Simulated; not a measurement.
# BaTiO$_{3}$ (Amm2), ideal shear of a crystal plane

The calculation used an electronic-structure code, DFT r2SCAN, scalar-relativistic, plane waves, PAW. The runs took a 500 eV cutoff, a Γ-centred 6×6×2 mesh and Gaussian smearing (0.05 eV). No spin polarisation. Energies are free energies at this smearing, counted from the undisturbed cell; pressure is positive in compression.

Zero of the scan (relaxed at this level; it needn't be the usual structure):

```xyz
15
Lattice="0.0000 2.8580 -2.8742 -3.9633 0.0000 0.0000 0.0000 8.5739 8.6225" Properties=species:S:1:pos:R:3 pbc="T T T"
Ba    0.0000   10.7194    5.0793
Ba    0.0000    5.0035   -0.6690
Ba    0.0000    7.8614    2.2051
Ti   -1.9817    2.1455   -0.5796
Ti   -1.9817    5.0035    2.2946
Ti   -1.9817    7.8614    5.1687
O     0.0000    2.1455   -0.7729
O     0.0000    5.0035    2.1013
O     0.0000    7.8614    4.9754
O    -1.9817    0.7563    0.6456
O    -1.9817    3.6143    3.5198
O    -1.9817    6.4722    6.3939
O    -1.9817    3.5347    0.6456
O    -1.9817    6.3927    3.5198
O    -1.9817    9.2506    6.3939
```

The cut lies on the cell's a–b face, a (0 1 1) plane (indices in the standard cell, whose axes needn't be the Cartesian ones shown) of area 16.06 Å², between layers 1.95 Å apart. Vector c is tilted by f times 0·a + 1·b (length 3.963 Å) with the atoms' Cartesian places fixed: one unrelaxed fault a cell. The traction is dγ/du, the slope of γ against the slip u in Å. Some rows repeat others by symmetry and weren't run.

| f | γ (mJ/m²) | traction (GPa) |
| --- | --- | --- |
| 0.0000 | 0 | 0.0 |
| 0.1000 | 406 | 20.5 |
| 0.2000 | 1607 | 39.6 |
| 0.3000 | 3427 | 49.7 |
| 0.4000 | 5255 | 37.8 |
| 0.5000 | 6067 | 0.0 |
| 0.6000 | 5255 | -37.8 |
| 0.7000 | 3427 | -49.7 |
| 0.8000 | 1607 | -39.6 |
| 0.9000 | 406 | -20.5 |

Q: Read off the first barrier and the stress needed to climb it, and compare with Frenkel's sinusoid.

A: The first sampled maximum lies at f = 0.500, a slip of 1.98 Å, with γ ≈ 6067 mJ/m², which stands in for the unstable fault energy γ_us, and the steepest sampled slope before it is 49.7 GPa. A sinusoid γ = γ_us sin²(πu/λ) with its maximum there has λ = 3.96 Å and a largest slope πγ_us/λ = 48.1 GPa (1 mJ/m² per Å = 0.01 GPa). The stand-in is too high: the stress and forces give a traction of 9.2 GPa across the line at this point, so it is no saddle, and slip that bends off the line crosses lower.

Q: Is there a metastable fault on this line?

A: Apart from points where γ returns to about zero, no local minimum shows among the samples, so at this sampling the line offers no fault for a dislocation to split on; a fault can still lie off the line.

The cut is rigid; relaxing the faces lowers these energies and usually the stresses.

Cost: 6 runs of about 9.6 core-minutes in all, on Intel Xeon Processor @ 2.70GHz (shared hosts).